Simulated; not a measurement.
## Notes on SrBe₃O₄

```
CELL_PARAMETERS angstrom
4.61049 0.00000 0.00000
-2.30525 3.99280 0.00000
0.00000 0.00000 8.95796
ATOMIC_POSITIONS crystal
O 0.66667 0.33333 0.25000
O 0.33333 0.66667 0.75000
Be 0.00000 0.00000 0.00000
Be 0.00000 0.00000 0.50000
O 0.66629 0.00000 0.00000
O 0.33371 0.33371 0.50000
O 0.00000 0.66629 0.00000
O 0.66629 0.00000 0.50000
O 0.33371 0.33371 0.00000
O 0.00000 0.66629 0.50000
Sr 0.33333 0.66667 0.25000
Sr 0.66667 0.33333 0.75000
Be 0.33333 0.66667 0.57075
Be 0.33333 0.66667 0.92925
Be 0.66667 0.33333 0.07075
Be 0.66667 0.33333 0.42925
```

Level: PBE, no spin polarisation; 420 eV; 7×7×3 Γ-centred mesh; fermi-dirac occupations (width 0.1 eV); the program, fixed geometry.

**Forces.** The largest is on Be13 (and as large on other atoms): 0.08 eV/Å, components (0.00, 0.00, 0.08). It makes 0° with the line to a nearest neighbour, O2 at 1.61 Å, pointing towards it.
**Stress.** The pressure is 1.3 GPa (compression positive), so with the atoms held at these fractions the cell would first expand.
**Formation energy.** -2.75 eV an atom against the elements' usual phases (free molecules for gases, crystals otherwise, with no correction for O₂ or N₂), so it is bound against them; other compounds may still compete. Relaxing would lower it.
**Electronic structure.** The gap on the k mesh is 4.16 eV; the mesh may miss the band edges, so the true gap of this level can be smaller.

Origin: a database entry at a rescaled volume. Caveats: an odd or shifted mesh can miss the band edges, so this level's true gap may be smaller.

Timing: the run behind this (16 atoms in its input) took 18 s of wall time on one thread (processor not recorded). The program was a development build.
